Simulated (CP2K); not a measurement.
The system is HgS.

```
Hg S
1.0
     3.94674    0.00000    0.00000
     1.97337    3.41798    0.00000
     1.97337    1.13933    3.22250
Hg S
1 1
Direct
  0.00000 0.00000 0.00000
  0.50000 0.50000 0.50000
```

Measurements of this composition are mostly on another form, of space group No. 152.

Base run:

* Program: CP2K 2026.2
* Functional: PBE
* Potentials or basis: GTH_POTENTIALS Hg GTH-PADE-q12, S GTH-PADE-q6; DZVP-MOLOPT-SR-GTH basis
* Density cutoff: 6123 eV
* k mesh: 8 × 8 × 8
* Occupations: fermi-dirac, width 0.05 eV
* Spin: no spin polarisation

Its results: band gap on the k mesh none (metal or under the smearing width); pressure -1.0 GPa.

Q: The run is repeated on the same cell with these changes: potentials or basis from GTH_POTENTIALS Hg GTH-PADE-q12, S GTH-PADE-q6; DZVP-MOLOPT-SR-GTH basis to GTH_POTENTIALS Hg GTH-PBE-q12, S GTH-PBE-q6; DZVP-MOLOPT-SR-GTH basis; potentials from Hg GTH-PADE-q12 of GTH_POTENTIALS, S GTH-PADE-q6 of GTH_POTENTIALS to Hg GTH-PBE-q12 of GTH_POTENTIALS, S GTH-PBE-q6 of GTH_POTENTIALS. What comes out?

A: Band gap on the k mesh none (metal or under the smearing width); pressure 0.3 GPa.

Caveats: the basis of atomic orbitals isn't converged, which shifts pressures, moduli and gaps; the potentials were made for another functional, which shifts forces and pressure (some runs).

Two timed runs behind this (inputs of 2 atoms) needed 21 s of wall time each, on one thread of Arm Neoverse V1. Launch command: `OMP_NUM_THREADS=1 cp2k.psmp -i hgs_charges.inp -o hgs_charges.out`. The hosts were shared with other jobs, which can slow a run.
